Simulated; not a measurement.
This log comes from an electronic-structure code, run on BaO (P6_3/mmc) from a database structure. It starts from the r2SCAN minimum.

Starting structure:
```xyz
4
Lattice="3.7868 0.0000 0.0000 -1.8934 3.2794 0.0000 0.0000 0.0000 6.6167" Properties=species:S:1:pos:R:3 pbc="T T T"
Ba    0.0000    2.1863    1.6542
Ba    1.8934    1.0931    4.9625
O     0.0000    0.0000    3.3084
O     0.0000    0.0000    0.0000
```

What the program printed (shortened):
```
Functional definition: HSE06
Crystal: 4 atoms, lattice volume = 82.169 Å³
Basis set: ecut = 420 eV, 1607 PW (Γ)
Bands: 20, of which v1, the nominal top of the filled ones, is band 16 counted from 1 (15 counted from 0)
Symmetry: 24 space group operations
Space group: P63/mmc (ITA 194)
k-points: 14 of 72
Exchange kernel: α = 0.2500, screened, ω = 0.2079 Å⁻¹, Wigner–Seitz truncation, v(0) = 1032.4366 eV·Å³, q-mesh 6×6×2
preconditioner: auto → none  [insulator: Δε(μ)=4.020 eV  σ=0.020 eV  ℏωp=21.7 eV]
relax step 1: F+E_penalty+E_count = -13048.12942919 eV  P = -0.436 GPa  Ω = 82.169 Å³
relax step 2: F+E_penalty+E_count = -13048.12848188 eV  P = +0.999 GPa  Ω = 80.702 Å³  (rejected)
relax step 3: F+E_penalty+E_count = -13048.13074894 eV  P = -0.002 GPa  Ω = 81.709 Å³
relax step 4: F+E_penalty+E_count = -13048.13022020 eV  P = -0.017 GPa  Ω = 81.709 Å³  (SCF on a basis re-selected at this cell)
Free energy (F): -13048.130220 eV
Fermi energy:    10.037111 eV
--- Stress (GPa, compression-positive) ---
       -0.005047       0.000000       0.000000
        0.000000      -0.005047       0.000000
        0.000000       0.000000      -0.039644
  P = ⅓ Tr σ = -0.0166 GPa (-0.166 kbar)
--- Relaxed structure (3 steps of the walk, 2 accepted, 1 SCFs on fresh bases) ---
  F+E_penalty+E_count = -13048.13022020 eV
  cell:  # Å, volume = 81.7085 Å³
    - [3.781416, 0.000000, 0.000000]
    - [-1.890708, 3.274802, 0.000000]
    - [0.000000, 0.000000, 6.598238]
  atoms:
    - { symbol: Ba, position: [0.333333, 0.666667, 0.250000] }
    - { symbol: Ba, position: [0.666667, 0.333333, 0.750000] }
    - { symbol: O, position: [0.000000, 0.000000, 0.500000] }
    - { symbol: O, position: [0.000000, 0.000000, 0.000000] }
```

**Question.** Reconstruct the input.

**Answer.**
```yaml
crystal:
  # lattice and atoms as above
kpoints:
  mp_grid: { grid: [6, 6, 2] }
hamiltonian:
  xc: hse06
scf:
  occupations: { method: fermi_dirac, width: 0.02 }
relax:
  f_tol: 0.005
  cell: {}
```
The relax steps with a changing cell volume need the relax block with cell. This is the file that was run; thresholds and some counts can't be read off the log exactly.

Run as `dft run input.yaml --threads 2 --pin off --max-ram 2211MiB --backend cpu --events-out ev --progress --plain --runs-dir out`. It took 64 s on 2 threads of Arm Neoverse V2 (shared host); peak host memory 1.2 GiB.

Calculated for a static, non-magnetic cell.
